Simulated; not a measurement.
**LaRuSi (LaSiRu-type): from the first guess to the electronic structure**

Task: find the zero-pressure cell of LaRuSi (LaSiRu-type) and describe its electrons.

Computed with an electronic-structure code (DFT r²SCAN, scalar-relativistic, plane waves, PAW (the target; the first runs use scalar-relativistic PBE), unless a step's input says otherwise).

1 further run of the same task is left out (set aside as unsound or not needed).

### Step 1. The system as given

It takes space group P4/nmm (No. 129, tetragonal). Conventional cell: a = 4.225 Å, b = 4.225 Å, c = 7.102 Å, α = 90.00°, β = 90.00°, γ = 90.00°. Around La (site symmetry 4mm) lie 4 Ru at 3.11 Å and 6 Si at 3.16 to 3.58 Å. Si (site symmetry 4mm) has 4 Ru at 2.45 Å and 6 La at 3.16 to 3.58 Å as nearest neighbours. Ru (site symmetry -4m2) has 4 Si at 2.45 Å as nearest neighbours.

As a file:

```cif
data_structure
_symmetry_space_group_name_H-M 'P 1'
_symmetry_Int_Tables_number 1
_cell_length_a 4.2250
_cell_length_b 4.2250
_cell_length_c 7.1015
_cell_angle_alpha 90.000
_cell_angle_beta 90.000
_cell_angle_gamma 90.000
_cell_volume 126.77
loop_
_atom_site_label
_atom_site_type_symbol
_atom_site_fract_x
_atom_site_fract_y
_atom_site_fract_z
_atom_site_occupancy
La1 La 0.50000 0.00000 0.67900 1
La2 La 0.00000 0.50000 0.32100 1
Si1 Si 0.50000 0.00000 0.17500 1
Si2 Si 0.00000 0.50000 0.82500 1
Ru1 Ru 0.00000 0.00000 0.00000 1
Ru2 Ru 0.50000 0.50000 0.00000 1
```

### Step 2. Relaxing cell and atoms (PBE, 6×6×4 mesh)

input.yaml

```yaml
crystal:
  lattice:
    - [4.224990136, 0.0, 0.0]
    - [0.0, 4.224990136, 0.0]
    - [0.0, 0.0, 7.1015151229]
  atoms:
    - { symbol: La, position: [0.5, 0.0, 0.679] }
    - { symbol: La, position: [0.0, 0.5, 0.321] }
    - { symbol: Si, position: [0.5, 0.0, 0.175] }
    - { symbol: Si, position: [0.0, 0.5, 0.825] }
    - { symbol: Ru, position: [0.0, 0.0, 0.0] }
    - { symbol: Ru, position: [0.5, 0.5, 0.0] }
basis:
  ecutwfc: 420
  ecutrho_ratio: 4
kpoints:
  mp_grid: { grid: [6, 6, 4] }
hamiltonian:
  xc: pbe
scf:
  occupations: { method: gaussian, width: 0.05 }
output:
  forces: true
  stress: true
  eigenvalues: true
relax:
  f_tol: 0.03
  max_steps: 60
  cell: { stress_tol: 0.3 }
```

Started as:

```console
$ dft run input.yaml --threads 4 --pin off --max-ram 8192MiB --backend cpu --events-out ev --progress --plain --runs-dir out
```

Log:

```text
Warning: RAYON_NUM_THREADS=4 ignored (pool sized by the plan → 4); use --threads N
Engine: dft, aarch64-unknown-linux-gnu
Pseudopotentials: kind: paw
Pseudopotential: La, paw, valence charge 11, recommended cutoff 420 eV (normal), La.paw
Pseudopotential: Si, paw, valence charge 4, recommended cutoff 420 eV (normal), Si.paw
Pseudopotential: Ru, paw, valence charge 16, recommended cutoff 420 eV (normal), Ru.paw
Functional definition: PBE
  parameter kappa = 0.804
  parameter beta = 0.06672455060314922
  exchange = pbe_x(kappa = kappa, mu = beta*pi^2/3)
  correlation = pbe_c(beta = beta)
Crystal: 6 atoms, lattice volume = 126.766 Å³
Basis set: ecut = 420 eV, 2451 PW (Γ), exchange–correlation on 60×60×96 points (8 copies of the dense FFT grid, shifted against one another)
Bands: 38, of which v1, the nominal top of the filled ones, is band 31 counted from 1 (30 counted from 0)
Symmetry: 16 space group operations
Space group: P4/nmm (ITA 129), of the structure as read, at distance tolerance 5.0e-5 Å
k-points: 30 of 144
Non-local potential: La, projectors of the file, l = 0: 3, l = 1: 2, l = 2: 2, l = 3: 3
Non-local potential: Si, projectors of the file, l = 0: 2, l = 1: 2, l = 2: 2
Non-local potential: Ru, projectors of the file, l = 0: 3, l = 1: 2, l = 2: 2, l = 3: 1
PAW form: soft (Blöchl's): semilocal exchange-correlation on the pseudo side does not see the compensation charge
PAW one-centre angular grid: La, 590 points (default); XC on 64 Gauss nodes
PAW one-centre angular grid: Si, 110 points (default); XC on 64 Gauss nodes
PAW one-centre angular grid: Ru, 590 points (default); XC on 64 Gauss nodes
Initial density: superposition of atomic densities (neutral atoms: chi_scale 0, normalization atom), corrected by the library's trained network
Initial wavefunctions: pseudopotential atomic-orbital guess
Functional: x = pbe(κ = 0.804, μ = 0.2195149727645171), c = pbe(β = 0.06672455060314922)
SCF iter   1: F=—  HF=-25533.835801 eV  |F-HF|=—  |Δ(HF+E_count)|=         —  Δρ=2.50e-3  dr2=8.32e-3  ethr=1.77e-3  ⟨swp⟩=6.3  Hψ=4636  notcnv=0
preconditioner: auto → Kerker (q_TF=auto, 2.422 Å⁻¹)  [metal: Δε(μ)=0.022 eV  Ē_g=8.145 eV  σ=0.050 eV  W_gap=0.25  n_scr=36 (ndim 8)  ℏωp=21.4 eV  f_vac=0.000  D(μ)=6.16/eV (n_scr^D=46)]
SCF iter   2: F=—  HF=-25533.838361 eV  |F-HF|=—  |Δ(HF+E_count)|=   2.56e-3  Δρ=1.42e-3  dr2=1.88e-3  ethr=1.34e-5  ⟨swp⟩=2.0  Hψ=2298  notcnv=0  defer=22
SCF iter   3: F=—  HF=-25533.838672 eV  |F-HF|=—  |Δ(HF+E_count)|=   3.11e-4  Δρ=3.43e-4  dr2=2.61e-4  ethr=3.03e-6  ⟨swp⟩=2.7  Hψ=1693  notcnv=0  defer=22
SCF iter   4: F=—  HF=-25533.838670 eV  |F-HF|=—  |Δ(HF+E_count)|=   2.58e-6  Δρ=1.25e-4  dr2=4.68e-5  ethr=4.21e-7  ⟨swp⟩=1.7  Hψ=1138  notcnv=0  defer=22
SCF iter   5: F=—  HF=-25533.838699 eV  |F-HF|=—  |Δ(HF+E_count)|=   2.89e-5  Δρ=3.40e-5  dr2=5.77e-6  ethr=7.55e-8  ⟨swp⟩=2.5  Hψ=1653  notcnv=0  defer=22
SCF iter   6: F=—  HF=-25533.838698 eV  |F-HF|=—  |Δ(HF+E_count)|=   4.08e-7  Δρ=1.36e-5  dr2=8.60e-7  ethr=9.31e-9  ⟨swp⟩=1.4  Hψ=1138  notcnv=0  defer=22
SCF iter   7: F=—  HF=-25533.838698 eV  |F-HF|=—  |Δ(HF+E_count)|=   1.02e-7  Δρ=4.61e-6  dr2=1.16e-7  ethr=1.39e-9  ⟨swp⟩=2.2  Hψ=1761  notcnv=0  defer=22
SCF iter   8: F=-25533.838698 eV  HF=-25533.838698 eV  |F-HF|=3.74e-9  |Δ(HF+E_count)|=   1.10e-8  Δρ=1.16e-6  dr2=5.09e-9  ethr=1.61e-10  ⟨swp⟩=12.0  Hψ=4828  notcnv=0
SCF 1 converged in 8 iterations: F = -25533.838698 eV  dr2 = 5.09e-9
relax step   1: F+E_penalty+E_count = -25533.83869804 eV  Δ(F+E_penalty+E_count) = +0.000e0 eV  max|allowed force component| = 4.952e-1 eV/Å  Δτ_max = 0.0000 Å  P = +0.714 GPa  Ω = 126.766 Å³  (8 SCF iters, dr2 threshold 1.00e-7 eV, accepted)
Crystal: 6 atoms, lattice volume = 132.764 Å³
Basis set: ecut = 420 eV, 2575 PW (Γ), exchange–correlation on 60×60×96 points (8 copies of the dense FFT grid, shifted against one another)
Initial density: handed on by an earlier stage of this run
Initial wavefunctions: those handed on with the density
iter 1 solved again at ethr=2.74e-3 eV; its pass at ethr=3.10e-3 eV (dr2=1.70e0 eV) is discarded
SCF iter   1: F=—  HF=-25534.039582 eV  |F-HF|=—  |Δ(HF+E_count)|=         —  Δρ=1.74e-2  dr2=1.73e0  ethr=2.74e-3  ⟨swp⟩=1.0  Hψ=6983  notcnv=0
preconditioner: auto → Kerker (q_TF=auto, 2.403 Å⁻¹)  [metal: Δε(μ)=0.010 eV  Ē_g=8.305 eV  σ=0.050 eV  W_gap=0.12  n_scr=36 (ndim 8)  ℏωp=20.9 eV  f_vac=0.000  D(μ)=8.52/eV (n_scr^D=106)]
SCF iter   2: F=—  HF=-25533.901360 eV  |F-HF|=—  |Δ(HF+E_count)|=   1.38e-1  Δρ=7.01e-3  dr2=4.59e-1  ethr=2.74e-3  ⟨swp⟩=2.2  Hψ=1273  notcnv=0
SCF iter   3: F=—  HF=-25533.854277 eV  |F-HF|=—  |Δ(HF+E_count)|=   4.71e-2  Δρ=1.97e-3  dr2=3.28e-2  ethr=7.41e-4  ⟨swp⟩=3.2  Hψ=1569  notcnv=0  defer=12
SCF iter   4: F=—  HF=-25533.849566 eV  |F-HF|=—  |Δ(HF+E_count)|=   4.71e-3  Δρ=5.48e-4  dr2=1.02e-3  ethr=5.29e-5  ⟨swp⟩=2.4  Hψ=1793  notcnv=0  defer=52
SCF iter   5: F=—  HF=-25533.849455 eV  |F-HF|=—  |Δ(HF+E_count)|=   1.11e-4  Δρ=1.27e-4  dr2=3.23e-5  ethr=1.64e-6  ⟨swp⟩=2.1  Hψ=1791  notcnv=0  defer=52
SCF iter   6: F=—  HF=-25533.849562 eV  |F-HF|=—  |Δ(HF+E_count)|=   1.08e-4  Δρ=3.72e-5  dr2=2.14e-6  ethr=5.22e-8  ⟨swp⟩=2.1  Hψ=1972  notcnv=0  defer=52
SCF iter   7: F=-25533.849563 eV  HF=-25533.849563 eV  |F-HF|=3.45e-8  |Δ(HF+E_count)|=   3.93e-7  Δρ=1.01e-5  dr2=1.81e-7  ethr=9.68e-10  ⟨swp⟩=13.0  Hψ=6238  notcnv=0
SCF 2 converged in 7 iterations: F = -25533.849563 eV  dr2 = 1.81e-7
relax step   2: F+E_penalty+E_count = -25533.84956280 eV  Δ(F+E_penalty+E_count) = -1.086e-2 eV  max|allowed force component| = 2.436e-1 eV/Å  Δτ_max = 0.0911 Å  P = -1.110 GPa  Ω = 132.764 Å³  energy of the carried Pulay correction = -9.569e-4 eV  (7 SCF iters, dr2 threshold 6.00e-7 eV, accepted)
Crystal: 6 atoms, lattice volume = 129.778 Å³
Basis set: ecut = 420 eV, 2511 PW (Γ), exchange–correlation on 60×60×96 points (8 copies of the dense FFT grid, shifted against one another)
iter 1 solved again at ethr=8.07e-4 eV; its pass at ethr=3.10e-3 eV (dr2=5.00e-1 eV) is discarded
SCF iter   1: F=—  HF=-25533.930199 eV  |F-HF|=—  |Δ(HF+E_count)|=         —  Δρ=9.24e-3  dr2=4.91e-1  ethr=8.07e-4  ⟨swp⟩=1.0  Hψ=6872  notcnv=0
preconditioner: auto → Kerker (q_TF=auto, 2.412 Å⁻¹)  [metal: Δε(μ)=0.035 eV  Ē_g=8.126 eV  σ=0.050 eV  W_gap=0.38  n_scr=36 (ndim 8)  ℏωp=21.1 eV  f_vac=0.000  D(μ)=5.33/eV (n_scr^D=46)]
SCF iter   2: F=—  HF=-25533.895994 eV  |F-HF|=—  |Δ(HF+E_count)|=   3.42e-2  Δρ=3.72e-3  dr2=1.20e-1  ethr=7.92e-4  ⟨swp⟩=1.9  Hψ=1215  notcnv=0
SCF iter   3: F=—  HF=-25533.884497 eV  |F-HF|=—  |Δ(HF+E_count)|=   1.15e-2  Δρ=8.80e-4  dr2=8.07e-3  ethr=1.94e-4  ⟨swp⟩=3.1  Hψ=1489  notcnv=0
SCF iter   4: F=—  HF=-25533.883551 eV  |F-HF|=—  |Δ(HF+E_count)|=   9.46e-4  Δρ=2.54e-4  dr2=1.08e-4  ethr=1.30e-5  ⟨swp⟩=2.2  Hψ=1603  notcnv=0
SCF iter   5: F=—  HF=-25533.883630 eV  |F-HF|=—  |Δ(HF+E_count)|=   7.92e-5  Δρ=6.44e-5  dr2=1.26e-5  ethr=1.74e-7  ⟨swp⟩=2.1  Hψ=1996  notcnv=0
SCF iter   6: F=-25533.883629 eV  HF=-25533.883629 eV  |F-HF|=4.61e-8  |Δ(HF+E_count)|=   8.45e-7  Δρ=1.71e-5  dr2=3.65e-7  ethr=9.68e-10  ⟨swp⟩=8.1  Hψ=6501  notcnv=0
SCF 3 converged in 6 iterations: F = -25533.883629 eV  dr2 = 3.65e-7
relax step   3: F+E_penalty+E_count = -25533.88362948 eV  Δ(F+E_penalty+E_count) = -3.407e-2 eV  max|allowed force component| = 2.950e-2 eV/Å  Δτ_max = 0.0423 Å  P = -0.048 GPa  Ω = 129.778 Å³  energy of the carried Pulay correction = -4.861e-4 eV  (6 SCF iters, dr2 threshold 6.00e-7 eV, accepted)
Initial wavefunctions: pseudopotential atomic-orbital guess (no wavefunctions were taken with the density)
iter 1 solved again at ethr=1.39e-6 eV; its pass at ethr=3.10e-3 eV (dr2=8.61e-4 eV) is discarded
SCF iter   1: F=—  HF=-25533.884010 eV  |F-HF|=—  |Δ(HF+E_count)|=         —  Δρ=3.76e-5  dr2=4.82e-7  ethr=1.39e-6  ⟨swp⟩=3.0  Hψ=7391  notcnv=0
eigensolver tolerance schedule: the retry pair's looser diagonalisation over-reported the residual by 1784.34 of it (diagonalisation noise at 4.00 of the residual, at the tolerance the schedule requests for it); recorded, not acted on — ethr = c·dr2/N_el stays at c = 1.0e-1
preconditioner: auto → Kerker (q_TF=auto, 2.412 Å⁻¹)  [metal: Δε(μ)=0.018 eV  Ē_g=8.176 eV  σ=0.050 eV  W_gap=0.20  n_scr=36 (ndim 8)  ℏωp=21.1 eV  f_vac=0.000  D(μ)=5.76/eV (n_scr^D=46)]
SCF iter   2: F=—  HF=-25533.884117 eV  |F-HF|=—  |Δ(HF+E_count)|=   1.06e-4  Δρ=2.09e-5  dr2=2.14e-7  ethr=7.78e-10  ⟨swp⟩=2.6  Hψ=2185  notcnv=0
SCF iter   3: F=—  HF=-25533.884117 eV  |F-HF|=—  |Δ(HF+E_count)|=   6.74e-7  Δρ=3.80e-6  dr2=2.66e-8  ethr=3.45e-10  ⟨swp⟩=2.7  Hψ=1958  notcnv=0
SCF iter   4: F=—  HF=-25533.884117 eV  |F-HF|=—  |Δ(HF+E_count)|=   4.03e-9  Δρ=2.07e-6  dr2=6.09e-9  ethr=4.29e-11  ⟨swp⟩=1.2  Hψ=1148  notcnv=0
iter 5 did not close the SCF: its close was put off for the readings that it lacked (scf_convergence_deferred on its scf_iter line)
SCF iter   5: F=-25533.884117 eV  HF=-25533.884117 eV  |F-HF|=0.00e0  |Δ(HF+E_count)|=   3.64e-9  Δρ=2.28e-7  dr2=6.44e-11  ethr=9.83e-12  ⟨swp⟩=2.4  Hψ=1732  notcnv=0
SCF iter   6: F=-25533.884117 eV  HF=-25533.884117 eV  |F-HF|=3.64e-12  |Δ(HF+E_count)|=  1.09e-11  Δρ=7.81e-8  dr2=1.12e-11  ethr=1.00e-12  ⟨swp⟩=5.3  Hψ=3909  notcnv=0
SCF 4 converged in 6 iterations: F = -25533.884117 eV  dr2 = 1.12e-11
relax step   4: F+E_penalty+E_count = -25533.88411724 eV  Δ(F+E_penalty+E_count) = -4.878e-4 eV  max|allowed force component| = 2.959e-2 eV/Å  Δτ_max = 0.0000 Å  P = -0.048 GPa  Ω = 129.778 Å³  stress off target by 6.68e-2 GPa  SCF on the basis re-selected at this cell (its energy is not comparable with the rows above)  (6 SCF iters)
basis re-selected at this cell: Δ(F+E_penalty+E_count) = -4.878e-4 eV, ΔP = +0.000 GPa vs the last step (what re-selecting the basis moved, of the pressure what is left beyond the Pulay correction that the steps carried, after the strain that the cell walked since its last selection, with what the two solves' SCF thresholds leave and, on support functions, any second-order correction that the steps lacked; it is no measure of the basis error at this ecutwfc). This SCF's stress stands 6.68e-2 GPa from its target on what of the cell is left free (relax.cell.stress_tol is 3.00e-1 GPa) and its largest allowed force component is 2.96e-2 eV/Å (relax.f_tol is 3.00e-2 eV/Å): within both
SCF converged after 6 iterations
Free energy (F): -25533.884117 eV
Harris-Foulkes:  -25533.884117 eV  (|F-HF|=3.64e-12)
Internal energy: -25533.876919 eV  (E = F + TS)
E sigma→0 (E₀):  -25533.880518 eV
Entropy (-TS):   -0.007198 eV (-1.200 meV/atom)
Fermi energy:    13.162667 eV
--- Per-component energies (eV) ---
  E_band       = -390.280409
  E_kinetic    = 1503.204172
  E_local      = -6359.231378  (includes V_loc(G=0)·N_el)
  E_nonlocal   = 929.697947
  E_hartree    = 2492.566290
  E_xc         = -773.727285
  E_vxc        = -871.828111  (∫ρ·V_xc dr)
  E_paw        = -18781.027447  (= ΣΔE_a)
  E_vpaw       = -577.255149  (= ΣTr[D̂ρ^β])
  E_aug_tail   = -0.000323  (compensation charges beyond the density's cutoff)
  E_ewald      = -4545.358895
  E_smearing   = -0.007198  (= −TS)
  E_closure    = 0.000000  (closes the sum)
  Σ components = -25533.884117   (vs F -25533.884117, Δ=0.00e0)
--- Forces (eV/Å), atoms counted from 1 ---
  atom   1  La     0.00000000     0.00000000     0.01749419
  atom   2  La     0.00000000     0.00000000    -0.01749419
  atom   3  Si     0.00000000     0.00000000    -0.02958625
  atom   4  Si     0.00000000     0.00000000     0.02958625
  atom   5  Ru     0.00000000     0.00000000    -0.00000000
  atom   6  Ru     0.00000000     0.00000000    -0.00000000
  max |Σ_I F_I| component: 2.78e-17 eV/Å
--- Stress (GPa, compression-positive) ---
       -0.066844       0.000000       0.000000
        0.000000      -0.066844       0.000000
        0.000000       0.000000      -0.009288
  P = ⅓ Tr σ = -0.0477 GPa (-0.477 kbar)
--- Band table (eV; the first three rows and the last of 30) ---
  k-point 0: bands = ["-58.9449", "-58.9164", "-29.1182", "-29.1182", "-28.9482", "-28.9482", "-28.8928", "-28.8500", "-19.1982", "-19.1283", "-3.2052", "-2.9466", "-2.9466", "-2.8229", "-2.7815", "-2.7815", "4.1630", "5.2150", "8.7102", "9.4541", "9.4541", "9.5296", "9.6442", "10.7691", "11.2045", "11.2045", "12.7902", "12.7902", "12.9286", "13.0318", "13.6025", "13.8847", "14.0919", "14.3108", "14.9617", "14.9617", "15.1245", "15.1803"]
  k-point 1: bands = ["-58.9449", "-58.9164", "-29.1182", "-29.1182", "-28.9482", "-28.9482", "-28.8928", "-28.8500", "-19.1950", "-19.1315", "-3.1707", "-2.9531", "-2.9531", "-2.8689", "-2.7747", "-2.7747", "4.2861", "5.2285", "8.6274", "9.2470", "9.4570", "9.4570", "9.5307", "10.8812", "11.1854", "11.1854", "12.8605", "12.8605", "12.8715", "12.9561", "13.0054", "14.1233", "14.3108", "14.7822", "14.8662", "14.8662", "15.2376", "15.2376"]
  k-point 2: bands = ["-58.9449", "-58.9164", "-29.1182", "-29.1182", "-28.9482", "-28.9482", "-28.8928", "-28.8500", "-19.1914", "-19.1351", "-3.1213", "-2.9592", "-2.9592", "-2.9299", "-2.7683", "-2.7683", "4.4276", "5.2287", "8.6207", "8.8198", "9.4602", "9.4602", "9.5318", "11.0285", "11.1648", "11.1648", "12.4603", "12.9143", "12.9347", "12.9491", "12.9491", "14.3108", "14.4561", "14.7089", "14.7089", "15.1897", "15.3512", "15.3512"]
  k-point 29: bands = ["-58.9305", "-58.9305", "-29.1433", "-29.1433", "-28.9308", "-28.9308", "-28.8699", "-28.8699", "-19.1329", "-19.1329", "-3.2252", "-3.2252", "-2.9962", "-2.9962", "-2.9396", "-2.9396", "5.5319", "5.5319", "8.4100", "8.4100", "10.6821", "10.6821", "10.9113", "10.9113", "11.1882", "11.1882", "11.8442", "11.8442", "12.3171", "12.3171", "12.6516", "12.6516", "14.1846", "14.1846", "14.8179", "14.8179", "15.3629", "15.3629"]
--- Relaxed structure (3 steps of the walk, 3 accepted, 1 SCFs on fresh bases) ---
  F+E_penalty+E_count = -25533.88411724 eV   max|allowed force component| = 2.959e-2 eV/Å   (the final SCF, on the basis selected at the relaxed cell)
  cell:  # Å, volume = 129.7779 Å³
    - [4.2577654658983795, -6.479259457757054e-34, 0.0]
    - [-6.479259457757054e-34, 4.2577654658983795, 0.0]
    - [0.0, 0.0, 7.158750830185897]
  atoms:
    - { symbol: La, position: [0.5000000000000001, -6.528993728116185e-37, 0.6840478820429552] }
    - { symbol: La, position: [-1.9586981184348287e-35, 0.5000000000000001, 0.31595211795704475] }
    - { symbol: Si, position: [0.5000000000000001, 5.935448843741403e-38, 0.16649466389471734] }
    - { symbol: Si, position: [2.884628138058563e-35, 0.5000000000000001, 0.8335053361052824] }
    - { symbol: Ru, position: [-1.032768098811091e-35, -2.967724421870951e-37, 0.0] }
    - { symbol: Ru, position: [0.5000000000000001, 0.5000000000000001, 0.0] }
```

Run time: 11 s. Hardware: 4 threads of Arm Neoverse V2, shared host; peak memory 0.56 GiB.

How the relaxation went:

```tsv
step	energy from step 1 (meV/atom)	largest force component (eV/Å)	pressure (GPa)	volume (Å³/atom)
1	0.0	0.495	0.71	21.128
2	-1.8	0.244	-1.11	22.127
3	-7.5	0.030	-0.05	21.630
4	-7.6	0.030	-0.05	21.630
```

Step 1 is the start. Step 4 repeats the geometry before it on a plane-wave basis chosen anew for the final cell, which shifts the energy by -0.1 meV/atom.

Read off: volume 21.630 Å³/atom, pressure -0.05 GPa, no gap.

(Part 1 of 3 ends here.)
